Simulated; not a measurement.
Runs of the program on AsRu. It takes space group Pnma (No. 62, orthorhombic). The conventional cell has a = 5.732 Å, b = 3.343 Å, c = 6.369 Å, α = 90.00°, β = 90.00°, γ = 90.00°. Ru (site symmetry m) has 6 As at 2.44 to 2.60 Å as nearest neighbours. As (site symmetry m) is surrounded by 6 Ru at 2.44 to 2.60 Å. The cell is a database's computed one.

| level | cutoff (eV) | gap on the mesh (eV) | pressure (GPa) | relaxed volume (Å³/atom) |
| --- | --- | --- | --- | --- |
| BLYP | 420 | none | 0.0 | 16.68 |
| RPBE | 420 | none | 0.0 | 15.73 |
| revPBE | 420 | none | 0.0 | (b) |
| LDA | 420 | none | 0.0 | (a) |
| r2SCAN | 500 | none | 0.0 | 15.21 |
| PBEsol | 420 | none | 0.0 | 14.89 |

Alike in all rows: task relaxation of cell and atoms; potentials or basis built-in PAW; no spin polarisation; cell relaxed; k mesh 5 × 8 × 4; smearing fermi-dirac 0.05 eV.

Task: Fill in the values left out.

Result: (a) 14.64; (b) 15.65.

Caveats: the plane-wave basis is chosen anew once the cell has moved, so the energies of steps on either side of that aren't comparable; the PAW data sets come from PBE, with cores solved anew for the run's functional, which leaves a small shift of forces and pressure.

A k mesh can miss the band edges, and the runs leave out spin-orbit coupling on As, Ru.

A gap of «none» marks a metal or a gap under the smearing width.

Runs at the PBE level aren't shown here.

Wall times with 8 atoms in the input: revPBE cell relaxation, 42 s; RPBE cell relaxation, 43 s; PBEsol cell relaxation, 43 s; LDA cell relaxation, 53 s; BLYP cell relaxation, 88 s; r2SCAN cell relaxation, 92 s. They ran on 4 threads of Arm Neoverse V2. The times give a sense of scale, and aren't a controlled comparison. The hosts were shared, so the times are rough. The program was a development build.
